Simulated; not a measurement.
# PtSe2 (Sudovikovite) (P-3m1): a series of runs, part 2 of 2

**4. Band structure, LDA**

input.yaml reads:

```yaml
crystal:
  lattice:
    - [3.724, 0.0, 0.0]
    - [-1.862, 3.2250786037, 0.0]
    - [0.0, 0.0, 5.062]
  atoms:
    - { symbol: Pt, position: [0.0, 0.0, 0.0] }
    - { symbol: Se, position: [0.6666666667, 0.3333333333, 0.75] }
    - { symbol: Se, position: [0.3333333333, 0.6666666667, 0.25] }
hamiltonian:
  xc: lda
  pseudopotentials: { kind: paw }
kpoints:
  mp_grid: { grid: [8, 8, 5] }
  band_path:
    path:
      - [[0.0, 0.0, 0.0], [0.5, 0.0, 0.0], [0.3333333333, 0.3333333333, 0.0], [0.0, 0.0, 0.0], [0.0, 0.0, 0.5], [0.5, 0.0, 0.5], [0.3333333333, 0.3333333333, 0.5], [0.0, 0.0, 0.5]]
      - [[0.5, 0.0, 0.5], [0.5, 0.0, 0.0]]
      - [[0.3333333333, 0.3333333333, 0.0], [0.3333333333, 0.3333333333, 0.5]]
    npoints: 14
scf:
  occupations: { method: fermi_dirac, width: 0.05 }
  n_extra_bands: 7
output:
  forces: true
  stress: true
  eigenvalues: true
  fatbands: false
```

Potentials or basis: built-in PAW.

Command:

```console
> dft run input.yaml --threads 2 --pin off --max-ram 5632MiB --backend cpu --events-out ev --progress --plain --runs-dir out
```

Output:

```text
Warning: RAYON_NUM_THREADS=2 ignored (pool sized by the plan → 2); use --threads N
scf.n_extra_bands = 7 over 25 filled bands (N_el = 50.0): the run solves 32 bands
Engine: dft, x86_64-unknown-linux-gnu
Pseudopotentials: kind: paw
Pseudopotential: Pt, paw, valence charge 18, recommended cutoff 420 eV (normal), Pt.paw
Pseudopotential: Se, paw, valence charge 16, recommended cutoff 420 eV (normal), Se.paw
Functional definition: SPW92
  exchange = slater_x
  correlation = pw_c
Crystal: 3 atoms, lattice volume = 60.796 Å³
Basis set: ecut = 420 eV, 1205 PW (Γ)
Bands: 32, of which v1, the nominal top of the filled ones, is band 25 counted from 1 (24 counted from 0)
Symmetry: 12 space group operations
Space group: P-3m1 (ITA 164), of the structure as read, at distance tolerance 3.9e-5 Å
k-points: 40 of 320
Non-local potential: Pt, projectors of the file, l = 0: 3, l = 1: 2, l = 2: 2, l = 3: 1
Non-local potential: Se, projectors of the file, l = 0: 2, l = 1: 2, l = 2: 3, l = 3: 1
PAW form: soft (Blöchl's): semilocal exchange-correlation on the pseudo side does not see the compensation charge
PAW frozen core: Pt, regenerated for the run's functional, and the local potential with it (the file was generated under x = pbe(κ = 0.804, μ = 0.2195149727645171), c = pbe(β = 0.06672455060314922))
[... 29 lines left out ...]
  E_xc         = -468.502245
  E_vxc        = -500.950040  (∫ρ·V_xc dr)
  E_paw        = -12833.181893  (= ΣΔE_a)
  E_vpaw       = 128.792452  (= ΣTr[D̂ρ^β])
  E_aug_tail   = -0.001034  (compensation charges beyond the density's cutoff)
  E_ewald      = -5957.935364
  E_core_change = 4.898594  (= ΣΔE_core)
  E_smearing   = -0.006161  (= −TS)
  E_closure    = -0.000000  (closes the sum)
  Σ components = -23012.749484   (vs F -23012.749484, Δ=0.00e0)
--- Forces (eV/Å), atoms counted from 1 ---
  atom   1  Pt    -0.00000000     0.00000000     0.00000000
  atom   2  Se     0.00000000    -0.00000000    -0.19628247
  atom   3  Se    -0.00000000     0.00000000     0.19628247
  max |Σ_I F_I| component: 2.78e-17 eV/Å
--- Stress (GPa, compression-positive) ---
       -0.148376       0.000000       0.000000
       -0.000000      -0.148376       0.000000
       -0.000000       0.000000      -1.138144
  P = ⅓ Tr σ = -0.4783 GPa (-4.783 kbar)
--- Band table (eV; the first three rows and the last of 40) ---
  k-point 0: bands = ["-86.6643", "-40.8166", "-40.8166", "-40.7221", "-35.7086", "-35.7086", "-35.7061", "-35.7061", "-35.6948", "-35.6948", "-35.6899", "-35.6899", "-35.6859", "-35.6856", "-2.7705", "0.0443", "5.7717", "6.4880", "6.4880", "8.9708", "8.9708", "10.4096", "11.9209", "11.9209", "13.3850", "14.4353", "14.4353", "16.4946", "16.9790", "20.2464", "20.2464", "24.7095"]
  k-point 1: bands = ["-86.6643", "-40.8166", "-40.8166", "-40.7222", "-35.7085", "-35.7085", "-35.7061", "-35.7061", "-35.6945", "-35.6945", "-35.6903", "-35.6903", "-35.6859", "-35.6855", "-2.6245", "-0.3015", "6.2920", "6.5058", "6.5058", "8.9594", "8.9594", "10.3678", "11.7546", "11.7546", "12.5135", "14.7244", "14.7244", "16.8062", "17.8527", "20.1118", "20.1118", "23.5590"]
  k-point 2: bands = ["-86.6643", "-40.8166", "-40.8166", "-40.7222", "-35.7083", "-35.7083", "-35.7062", "-35.7062", "-35.6937", "-35.6937", "-35.6911", "-35.6911", "-35.6860", "-35.6855", "-2.2828", "-0.9210", "6.5352", "6.5352", "7.3080", "8.9427", "8.9427", "10.1080", "11.4029", "11.5225", "11.5225", "15.1972", "15.1972", "17.5339", "18.9976", "19.8019", "19.8019", "22.0928"]
  k-point 39: bands = ["-86.6641", "-40.8249", "-40.8224", "-40.7215", "-35.7080", "-35.7077", "-35.7071", "-35.7063", "-35.6938", "-35.6924", "-35.6921", "-35.6917", "-35.6853", "-35.6853", "-0.8182", "-0.6866", "6.0332", "6.5667", "7.1366", "8.1223", "8.4716", "9.1855", "9.3685", "10.4349", "10.6940", "14.4425", "14.9504", "18.7564", "19.7743", "20.6468", "21.0453", "22.4631"]
```

Run time: 4.9 s. Hardware: 2 threads of Intel Xeon Platinum 8259CL at 2.50GHz (Skylake/Cascade Lake), shared host; peak memory 0.43 GiB.

Results:

| Property | Result |
| --- | --- |
| Free energy | -23012.7495 eV |
| Pressure | -0.5 GPa |
| Largest force | 0.196 eV/Å |
| Band gap on the k mesh | none (metal or under the smearing width) |

Forces in eV/Å, atoms in the order of the input:
```
Pt   0.000  0.000  0.000
Se   0.000  0.000 -0.196
Se   0.000  0.000  0.196
```

Stress tensor (GPa, compression positive):
```
-0.15  0.00  0.00
 0.00 -0.15  0.00
 0.00  0.00 -1.14
```

Levels at the corners of the path, in eV from the Fermi level:
```
point  band 22  band 23  band 24  band 25  band 26  band 27  band 28  band 29
    Γ    -2.59    -1.08    -1.08     0.39     1.44     1.44     3.50     3.98
    M    -3.56    -3.51    -3.43    -3.01     0.61     2.33     4.71     5.73
    K    -3.79    -2.70    -1.84    -1.84    -0.04    -0.04     3.98     7.51
    Γ    -2.59    -1.08    -1.08     0.39     1.44     1.44     3.50     3.98
    A    -3.01    -1.75    -1.51    -1.51     2.28     2.28     4.71     6.19
    L    -3.52    -3.24    -2.86    -1.39     0.96     1.46     4.48     4.63
    H    -4.23    -3.68    -2.52    -2.52     1.97     1.97     6.47     7.21
    A    -3.01    -1.75    -1.51    -1.51     2.28     2.28     4.71     6.19
    L    -3.52    -3.24    -2.86    -1.39     0.96     1.46     4.48     4.63
    M    -3.56    -3.51    -3.43    -3.01     0.61     2.33     4.71     5.73
    K    -3.79    -2.70    -1.84    -1.84    -0.04    -0.04     3.98     7.51
    H    -4.23    -3.68    -2.52    -2.52     1.97     1.97     6.47     7.21
```

Caveat: spin-orbit coupling is left out, which moves the levels of the heavy elements; the PAW data sets come from PBE, with cores solved anew for the run's functional, which leaves a small shift of forces and pressure.

**5. Summary**

| level | spin | k mesh | gap on the mesh (eV) | pressure (GPa) | largest force (eV/Å) |
| --- | --- | --- | --- | --- | --- |
| PBE | off | 8 × 8 × 5 | none | 7.3 | 0.59 |
| PBE | SOC, no magnetisation | 6 × 6 × 4 | none | 7.4 | 0.59 |
| LDA | off | 8 × 8 × 5 | none | -0.5 | 0.20 |

Alike in all rows: task band structure; potentials or basis built-in PAW; cell as given; cutoff (eV) 420; smearing fermi-dirac 0.05 eV.

The pressure there spans -0.5 GPa (LDA) to 7.4 GPa (PBE); a positive pressure means that this level wants a larger cell, a negative one a smaller.

Caveats: spin-orbit coupling is left out, which moves the levels of the heavy elements (some runs); the PAW data sets come from PBE, with cores solved anew for the run's functional, which leaves a small shift of forces and pressure (some runs).

Absolute energies hang on the potentials; compare differences alone.
